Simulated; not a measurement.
Runs of the program on Sn. The structure is tetragonal, space group I4/mmm (No. 139). The conventional cell has a = 4.058 Å, b = 4.058 Å, c = 3.322 Å, α = 90.00°, β = 90.00°, γ = 90.00°. Sn (site symmetry 4/mmm) is surrounded by 10 Sn at 3.32 Å. This isn't the form of Sn at room conditions, which is tetragonal (white tin).

```csv
task,level,spin,cell,k mesh,cutoff (eV),gap on the mesh (eV),pressure (GPa),relaxed volume (Å³/atom)
relaxation of cell and atoms,PBEsol0,off,relaxed,5 × 5 × 5,420,none,0.0,26.87
single point,PBE0,"SOC, no magnetisation",as given,4 × 4 × 4,420,none,(a),-
single point,r2SCANh,off,as given,5 × 5 × 5,500,none,(c),-
single point,HSE06,"SOC, no magnetisation",as given,4 × 4 × 4,420,none,-1.6,-
relaxation of cell and atoms,HF,off,relaxed,5 × 5 × 5,420,none,0.0,31.57
single point,B3LYP,off,as given,5 × 5 × 5,420,none,5.8,-
relaxation of cell and atoms,HSEsol,off,relaxed,5 × 5 × 5,420,none,0.0,(b)
single point,r2SCAN0,off,as given,5 × 5 × 5,500,none,0.6,-
```

Alike in all rows: potentials or basis built-in PAW; smearing fermi-dirac 0.05 eV; the mesh is coarse, so values aren't converged.

Question: Fill in the values left out.

Answer: (a) -1.8; (b) 26.04; (c) 0.9.

Caveats: all runs use coarse meshes; the PAW data sets come from PBE, with cores solved anew for the run's functional, which leaves a small shift of forces and pressure; the thresholds are loose for stress (some runs); the plane-wave basis is chosen anew once the cell has moved, so the energies of steps on either side of that aren't comparable (some runs); the volume moved by over 15 % (some runs).

A k mesh can miss the band edges, and rows without SOC leave out spin-orbit coupling on Sn.

A gap of «none» marks a metal or a gap under the smearing width.

Run times: 8 timed runs behind this took 23 to 83 s of wall time each (median 35 s), on 2 threads of AMD EPYC 7R13 (Zen 3) or Intel Xeon Platinum 8259CL (Skylake/Cascade Lake), plus one NVIDIA H100 GPU for 7 of the runs. Among them: r2SCAN0 single point, 23 s on one NVIDIA H100 GPU, with 2 threads; HSEsol cell relaxation, 83 s on one NVIDIA H100 GPU, with 2 threads. This isn't a like-for-like benchmark. The hosts were shared with other jobs. The program was a development build.
